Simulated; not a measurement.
Take a crystal in which Br has been replaced by F on all its sites, with the cell rescaled by a rough guess (in some cases also distorted within its space group) and nothing relaxed:

```
F Cl
1.0
     3.40965   -2.16892    0.00000
     3.40965    2.16892    0.00000
     0.00000    0.00000    6.69896
F Cl
2 2
Direct
  0.98076 0.01924 0.36887
  0.01924 0.98076 0.86887
  0.28575 0.71425 0.63113
  0.71425 0.28575 0.13113
```

Level of theory: DFT PBE, scalar-relativistic, plane waves, PAW.

Cutoff 420 eV; k points 8×8×4 on the computed 4-atom cell (Γ-centred); Gaussian smearing, width 0.02 eV; no spin polarisation.

**Question.** What pressure does the cell carry?

**Answer.** The pressure is -2.6 GPa (positive in compression), so the cell would contract.

**Question.** Is it a metal on this mesh?

**Answer.** No: the gap is 1.28 eV, the least direct gap 1.41 eV.

**Question.** What is its energy against the elements in their standard states?

**Answer.** -0.041 eV/atom at this unrelaxed geometry, with the elements in the same functional.

The cell holds chains, and where no dispersion correction was added their binding is poorly described.

Timing: 3 timed runs behind this (inputs of 2 to 4 atoms) needed 3.8 to 18 s of wall time each, on one thread (processor not recorded). Of these: PBE single point, 18 s. The program was a development build.
